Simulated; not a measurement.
# Equation of state of SmSb under PBEsol

```xyz
2
Lattice="0.0000 3.1340 3.1340 3.1340 0.0000 3.1340 3.1340 3.1340 0.0000" Properties=species:S:1:pos:R:3 pbc="T T T"
Sm    3.1340    3.1340    3.1340
Sb    0.0000    0.0000    0.0000
```

The cell was scaled at fixed shape and fractions and run with an electronic-structure code, all-electron LAPW, scalar-relativistic; PBEsol, k mesh 7 × 7 × 7 on the cell of 2 atoms, fermi-dirac occupations of 0.05 eV, collinear spin, ferromagnetic start, no spin-orbit coupling. Energies are those that the program minimises, any entropy of the smearing included. For a metal such a mesh isn't converged to the digits shown. The magnetic state is the one that the start led to, which needn't be the lowest. Plain semilocal runs treat an open f shell poorly.

| V (Å³/atom) | energy over the lowest row (meV/atom) |
| --- | --- |
| 28.9351 | 33.95 |
| 29.5507 | 18.83 |
| 30.1664 | ? |
| 30.7820 | 2.28 |
| 31.3977 | 0.00 |
| 32.0133 | 1.22 |
| 32.6289 | 5.58 |

Problem. Fit the third-order Birch-Murnaghan form, give V0, B0 and B′, and predict the energy left open.

Solution. With y = (V0/V)^(2/3), E = E0 + (9 V0 B0/16) [(y - 1)³ B′ + (y - 1)² (6 - 4y)]. Least squares through the rows shown give V0 = 31.4824 Å³/atom, E0 = -0.03 meV, B0 = 45.78 GPa (1 eV/Å³ = 160.218 GPa) and B′ = 4.10, with a largest miss of 0.01 meV. At V = 30.1664 the form with these constants gives 8.42 meV; the run gave 8.42 meV an atom.

Time and hardware: the PBEsol equation of state behind this (2 atoms in its input) needed 8 min of wall time on 2 threads of Arm Neoverse V2. The host was shared, so the time is rough. The program was a development build.
